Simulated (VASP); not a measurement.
# TiNi (P2_1/m) in VASP: notebook

The runs below take TiNi through electric field gradients, with PBEsol, LDA.

Everything below comes from runs of VASP 6.6.1. Logs are shortened: lines on timing, memory, paths and dates and some standing lists are left out, and cuts for length are marked.

## (1) The crystal as given

Symmetry: P2_1/m, No. 11, monoclinic system. The conventional cell has a = 2.884 Å, b = 4.106 Å, c = 4.667 Å, α = 90.00°, β = 97.94°, γ = 90.00°. Ti (site symmetry m) has 7 Ni at 2.51 to 2.62 Å and 2 Ti at 2.88 Å as nearest neighbours. Around Ni (site symmetry m) lie 7 Ti at 2.51 to 2.62 Å and 4 Ni at 2.61 to 2.88 Å.

## (2) Electric field gradients, PBEsol, collinear spin, ferromagnetic start

Input file INCAR:

```
SYSTEM = TiNi
  PREC = Accurate
  ENCUT = 520
  EDIFF = 1E-7
  ISMEAR = -1
  SIGMA = 0.05
  LREAL = .False.
  LASPH = .True.
  NELM = 100
  ALGO = Normal
  ISIF = 2
  LWAVE = .False.
  LCHARG = .False.
  ISPIN = 2
  MAGMOM = 0 0 0.8 0.8
  LORBIT = 11
  LMAXMIX = 4
  GGA = PS
  LEFG = .True.
```

Input file KPOINTS:

```
Automatic mesh
0
Gamma
  4 3 3
  0 0 0
```

Input file POSCAR:

```
TiNi
1.0
    2.8837000000      0.0000000000      0.0000000000
    0.0000000000      4.1062000000      0.0000000000
   -0.6445746915      0.0000000000      4.6226773873
Ti Ni
2 2
Direct
    0.4113000000      0.7500000000      0.7184000000
    0.5887000000      0.2500000000      0.2816000000
    0.9613000000      0.2500000000      0.8252000000
    0.0387000000      0.7500000000      0.1748000000
```

Potentials or basis: VASP PAW PBE potentials, release 64 (Ti_sv, Ni).

Launch:

```sh
> cat potpaw_PBE.64/Ti_sv/POTCAR potpaw_PBE.64/Ni/POTCAR > POTCAR
> mpirun -np 1 vasp_std > vasp.out
```

OUTCAR:

```text
SYSTEM = TiNi
   PREC = Accurate
   ENCUT = 520
   EDIFF = 1E-7
   ISMEAR = -1
   LREAL = .False.
   LASPH = .True.
   NELM = 100
   ISIF = 2
   ISPIN = 2
   LORBIT = 11
   GGA = PS

 ion  position               nearest neighbor table
   1  0.411  0.750  0.718-   4 2.51   3 2.52   3 2.52   4 2.60   3 2.60   3 2.60   4 2.62
   2  0.589  0.250  0.282-   3 2.51   4 2.52   4 2.52   3 2.60   4 2.60   4 2.60   3 2.62
   3  0.961  0.250  0.825-   2 2.51   1 2.52   1 2.52   2 2.60   1 2.60   1 2.60   4 2.61   4 2.61
                             2 2.62
   4  0.039  0.750  0.175-   1 2.51   2 2.52   2 2.52   1 2.60   2 2.60   2 2.60   3 2.61   3 2.61
                             1 2.62

  LATTYP: Found a simple monoclinic cell.
 ALAT       =     2.8837000000
 B/A-ratio  =     1.4239345286
 C/A-ratio  =     1.6185456185
 COS(beta)  =    -0.1381014465

  Lattice vectors:

 A1 = (   2.8837000000,   0.0000000000,   0.0000000000)
 A2 = (   0.0000000000,   4.1062000000,   0.0000000000)
 A3 = (  -0.6445746915,   0.0000000000,   4.6226773873)

Analysis of symmetry for initial positions (statically):
=====================================================================
 Subroutine PRICEL returns:
 Original cell was already a primitive cell.

 Routine SETGRP: Setting up the symmetry group for a
 simple monoclinic supercell.

 Subroutine GETGRP returns: Found  4 space group operations
 (whereof  2 operations were pure point group operations)
 out of a pool of  4 trial point group operations.

The static configuration has the point symmetry S_2 .
 The point group associated with its full space group is C_2h.

Analysis of symmetry for dynamics (positions and initial velocities):
=====================================================================
 Subroutine PRICEL returns:
 Original cell was already a primitive cell.

 Routine SETGRP: Setting up the symmetry group for a
 simple monoclinic supercell.

 Subroutine GETGRP returns: Found  4 space group operations
 (whereof  2 operations were pure point group operations)
 out of a pool of  4 trial point group operations.

The dynamic configuration has the point symmetry S_2 .
[... 1011 lines left out ...]
------------------------ aborting loop because EDIFF is reached ----------------------------------------

  FORCE on cell =-STRESS in cart. coord.  units (eV):
  Direction    XX          YY          ZZ          XY          YZ          ZX
  --------------------------------------------------------------------------------------
  -------------------------------------------------------------------------------------
  Total       -0.5309082     -3.1108284     -2.4197302      0.0000000      0.0000000     -0.2904370
  in kB      -15.5398287    -91.0548052    -70.8261700      0.0000000      0.0000000     -8.5011709
  external PRESSURE =     -59.1402680 kB  Pullay stress =       0.0000000 kB

 VOLUME and BASIS-vectors are now :
 -----------------------------------------------------------------------------
  energy-cutoff  :      520.00
  volume of cell :       54.74
      direct lattice vectors                 reciprocal lattice vectors
     2.883700000  0.000000000  0.000000000     0.346776710  0.000000000  0.048353686
     0.000000000  4.106200000  0.000000000     0.000000000  0.243534168  0.000000000
    -0.644574692  0.000000000  4.622677387     0.000000000  0.000000000  0.216324852

 POSITION                                       TOTAL-FORCE (eV/Angst)
 -----------------------------------------------------------------------------------
      0.72300      3.07965      3.32093         0.040107     -0.000000      0.137822
      1.51612      1.02655      1.30175        -0.040107      0.000000     -0.137822
      2.24020      1.02655      3.81463        -0.110157     -0.000000      0.098971
     -0.00107      3.07965      0.80804         0.110157      0.000000     -0.098971
 -----------------------------------------------------------------------------------
    total drift:                               -0.000000     -0.000000      0.000000

  FREE ENERGIE OF THE ION-ELECTRON SYSTEM (eV)
  ---------------------------------------------------
  free  energy   TOTEN  =       -30.5941512687 eV

  energy  without entropy=      -30.5686173015  energy(sigma->0) =      -30.58138429

 Electric field gradients (V/A^2)
---------------------------------------------------------------------
 ion       V_xx      V_yy      V_zz      V_xy      V_xz      V_yz
---------------------------------------------------------------------
   1       8.011    -0.840    -7.171     0.000    -4.562     0.000
   2       8.011    -0.840    -7.171     0.000    -4.562    -0.000
   3      -2.874     5.228    -2.353     0.000    -3.488     0.000
   4      -2.874     5.228    -2.353    -0.000    -3.488    -0.000
---------------------------------------------------------------------

 Electric field gradients after diagonalization (V/A^2)
 (convention: |V_zz| > |V_xx| > |V_yy|)
----------------------------------------------------------------------
 ion       V_xx      V_yy      V_zz     asymmetry (V_yy - V_xx)/ V_zz
----------------------------------------------------------------------
   1      -8.436    -0.840     9.276       0.819
   2      -8.436    -0.840     9.276       0.819
   3       5.228     0.884    -6.112       0.711
   4       5.228     0.884    -6.112       0.711
----------------------------------------------------------------------

           NMR quadrupolar parameters

 Cq : quadrupolar parameter    Cq=e*Q*V_zz/h
 eta: asymmetry parameters     (V_yy - V_xx)/ V_zz
 Q  : nuclear electric quadrupole moment in mb (millibarn)
----------------------------------------------------------------------
 ion       Cq(MHz)       eta       Q (mb)
----------------------------------------------------------------------
   1       0.022       0.819       1.000
   2       0.022       0.819       1.000
   3      -0.015       0.711       1.000
   4      -0.015       0.711       1.000
----------------------------------------------------------------------

 total charge

# of ion       s       p       d       tot
------------------------------------------
    1        2.237   6.156   1.852  10.245
    2        2.237   6.156   1.852  10.245
    3        0.587   0.511   8.307   9.405
    4        0.587   0.511   8.307   9.405
--------------------------------------------------
tot          5.647  13.335  20.317  39.298

 magnetization (x)

# of ion       s       p       d       tot
------------------------------------------
    1       -0.000   0.000  -0.000  -0.000
    2       -0.000   0.000  -0.000  -0.000
    3        0.000   0.000   0.000   0.000
    4        0.000   0.000   0.000   0.000
--------------------------------------------------
tot          0.000   0.000   0.000   0.000
```

Run time: 50 s. Hardware: 1 thread of AMD EPYC 9R14 (Zen 4), shared host; peak memory 0.17 GiB.

Results:

```yaml
Free_energy: -30.5942 eV
Pressure: -5.9 GPa
Largest_force: 0.148 eV/Å
Band_gap_on_the_k_mesh: none (metal or under the smearing width)
Net_moment: 0.00 μB per cell
Valence_electrons_inside_the_program's_atomic_spheres: Ti 10.24; Ni 9.40
```

Forces in eV/Å, atoms in the order of the input:
```
Ti   0.040  0.000  0.138
Ti  -0.040  0.000 -0.138
Ni  -0.110  0.000  0.099
Ni   0.110  0.000 -0.099
```

Electric field gradients, principal values (V/Å²):
| atom | Vxx | Vyy | Vzz |
| --- | --- | --- | --- |
| 1 Ti | -0.840 | -8.436 | 9.276 |
| 2 Ti | -0.840 | -8.436 | 9.276 |
| 3 Ni | 0.884 | 5.228 | -6.112 |
| 4 Ni | 0.884 | 5.228 | -6.112 |

Caveat: the k mesh is coarse (spacing up to 0.55 Å⁻¹), so the values aren't converged; the PAW data sets were made with another functional, which shifts forces and pressure a little.

## (3) Electric field gradients, PBEsol, collinear spin, ferromagnetic start

Edit INCAR of step 2 so:

```diff
@@ -2,3 +2,3 @@
   PREC = Accurate
-  ENCUT = 520
+  ENCUT = 300
   EDIFF = 1E-7
```

Input file KPOINTS:

```
Automatic mesh
0
Gamma
  11 8 7
  0 0 0
```

POSCAR is that of step 2.

Potentials or basis: VASP PAW PBE potentials, release 64 (Ti_sv, Ni).

Launch:

```sh
> cat potpaw_PBE.64/Ti_sv/POTCAR potpaw_PBE.64/Ni/POTCAR > POTCAR
> mpirun -np 1 vasp_std > vasp.out
```

OUTCAR:

```text
SYSTEM = TiNi
   PREC = Accurate
   ENCUT = 300
   EDIFF = 1E-7
   ISMEAR = -1
   LREAL = .False.
   LASPH = .True.
   NELM = 100
   ISIF = 2
   ISPIN = 2
   LORBIT = 11
   GGA = PS

 ion  position               nearest neighbor table
   1  0.411  0.750  0.718-   4 2.51   3 2.52   3 2.52   4 2.60   3 2.60   3 2.60   4 2.62
   2  0.589  0.250  0.282-   3 2.51   4 2.52   4 2.52   3 2.60   4 2.60   4 2.60   3 2.62
   3  0.961  0.250  0.825-   2 2.51   1 2.52   1 2.52   2 2.60   1 2.60   1 2.60   4 2.61   4 2.61
                             2 2.62
   4  0.039  0.750  0.175-   1 2.51   2 2.52   2 2.52   1 2.60   2 2.60   2 2.60   3 2.61   3 2.61
                             1 2.62

  LATTYP: Found a simple monoclinic cell.
 ALAT       =     2.8837000000
 B/A-ratio  =     1.4239345286
 C/A-ratio  =     1.6185456185
 COS(beta)  =    -0.1381014465

  Lattice vectors:

[... 1706 lines left out ...]
   2      -9.201    -1.159    10.360       0.776
   3     -15.168    -5.674    20.843       0.455
   4     -15.168    -5.674    20.843       0.455
----------------------------------------------------------------------

           NMR quadrupolar parameters

 Cq : quadrupolar parameter    Cq=e*Q*V_zz/h
 eta: asymmetry parameters     (V_yy - V_xx)/ V_zz
 Q  : nuclear electric quadrupole moment in mb (millibarn)
----------------------------------------------------------------------
 ion       Cq(MHz)       eta       Q (mb)
----------------------------------------------------------------------
   1       0.025       0.776       1.000
   2       0.025       0.776       1.000
   3       0.050       0.455       1.000
   4       0.050       0.455       1.000
----------------------------------------------------------------------

 total charge

# of ion       s       p       d       tot
------------------------------------------
    1        2.228   6.156   1.852  10.236
    2        2.228   6.156   1.852  10.236
    3        0.585   0.514   8.293   9.392
    4        0.585   0.514   8.293   9.392
--------------------------------------------------
tot          5.627  13.340  20.290  39.257

 magnetization (x)

# of ion       s       p       d       tot
------------------------------------------
    1       -0.000   0.000  -0.000  -0.000
    2       -0.000   0.000  -0.000  -0.000
    3       -0.000   0.000   0.000   0.000
    4       -0.000   0.000   0.000   0.000
--------------------------------------------------
tot         -0.000   0.000   0.000   0.000
```

OSZICAR:

```text
N       E                     dE             d eps       ncg     rms          rms(c)
DAV:   1     0.340859841052E+03    0.34086E+03   -0.15687E+04 21156   0.149E+03
DAV:   2     0.516316636317E+01   -0.33570E+03   -0.32975E+03 21123   0.431E+02
DAV:   3    -0.331068268579E+02   -0.38270E+02   -0.37591E+02 36794   0.136E+02
DAV:   4    -0.357450965583E+02   -0.26383E+01   -0.26213E+01 27569   0.315E+01
DAV:   5    -0.359021656858E+02   -0.15707E+00   -0.15702E+00 31409   0.657E+00    0.206E+01
DAV:   6    -0.331240351201E+02    0.27781E+01   -0.47874E+01 23169   0.837E+01    0.149E+01
DAV:   7    -0.332202896674E+02   -0.96255E-01   -0.44393E+01 34994   0.632E+01    0.216E+01
DAV:   8    -0.305856523262E+02    0.26346E+01   -0.18604E+01 28786   0.426E+01    0.311E+00
DAV:   9    -0.305589159374E+02    0.26736E-01   -0.11752E+00 32469   0.100E+01    0.180E+00
DAV:  10    -0.305551692927E+02    0.37466E-02   -0.27936E-01 28483   0.457E+00    0.985E-01
DAV:  11    -0.305520077704E+02    0.31615E-02   -0.18404E-02 30829   0.141E+00    0.516E-01
DAV:  12    -0.305494787778E+02    0.25290E-02   -0.68569E-03 28629   0.760E-01    0.293E-01
DAV:  13    -0.305483295745E+02    0.11492E-02   -0.39024E-03 32306   0.451E-01    0.735E-02
DAV:  14    -0.305482676737E+02    0.61901E-04   -0.43407E-04 29033   0.152E-01    0.145E-02
DAV:  15    -0.305482677280E+02   -0.54267E-07   -0.45432E-05 30993   0.593E-02    0.913E-03
DAV:  16    -0.305482678176E+02   -0.89605E-07   -0.17659E-06 29050   0.111E-02    0.662E-03
DAV:  17    -0.305482675712E+02    0.24640E-06   -0.15186E-06 27848   0.118E-02    0.177E-03
DAV:  18    -0.305482676559E+02   -0.84678E-07   -0.22352E-07 17383   0.408E-03
   1 F= -.30548268E+02 E0= -.30534236E+02  d E =-.280631E-01  mag=     0.0000
```

stdout:

```text
POSCAR found type information on POSCAR TiNi
 POSCAR found :  2 types and       4 ions
 scaLAPACK will be used
 -----------------------------------------------------------------------------
|                                                                             |
|                                                                             |
|     You enforced a specific xc type in the INCAR file but a different       |
|     I HOPE YOU KNOW WHAT YOU ARE DOING!                                     |
|                                                                             |
 -----------------------------------------------------------------------------

 LDA part: xc-table for (Slater+PW92), standard interpolation
 POSCAR, INCAR and KPOINTS ok, starting setup
 FFT: planning ... GRIDC
 FFT: planning ... GRID_SOFT
 FFT: planning ... GRID
 WAVECAR not read
 entering main loop
ion   1

ion   2

ion   3

ion   4
```

It took 2.8 min on 1 thread of AMD EPYC 9R14 (Zen 4), shared host; peak memory 0.26 GiB.

Results:

```
Free energy                                           : -30.5483 eV
Largest force                                         : 0.135 eV/Å
Band gap on the k mesh                                : none (metal or under the smearing width)
Net moment                                            : 0.00 μB per cell
Valence electrons inside the program's atomic spheres : Ti 10.24; Ni 9.39
```

Forces on the atoms (eV/Å):
```
Ti   0.046  0.000  0.007
Ti  -0.046  0.000 -0.007
Ni  -0.066  0.000  0.118
Ni   0.066  0.000 -0.118
```

Electric field gradients, principal values (V/Å²):
```tsv
atom	Vxx	Vyy	Vzz
1 Ti	-1.159	-9.201	10.360
2 Ti	-1.159	-9.201	10.360
3 Ni	-5.674	-15.168	20.843
4 Ni	-5.674	-15.168	20.843
```

Caveat: the cutoff is under 1.25 times the usual one of these potentials, so pressure, stress and relaxed cells hold a basis-set (Pulay) error; the PAW data sets were made with another functional, which shifts forces and pressure a little.

[end of part 1 of 2]
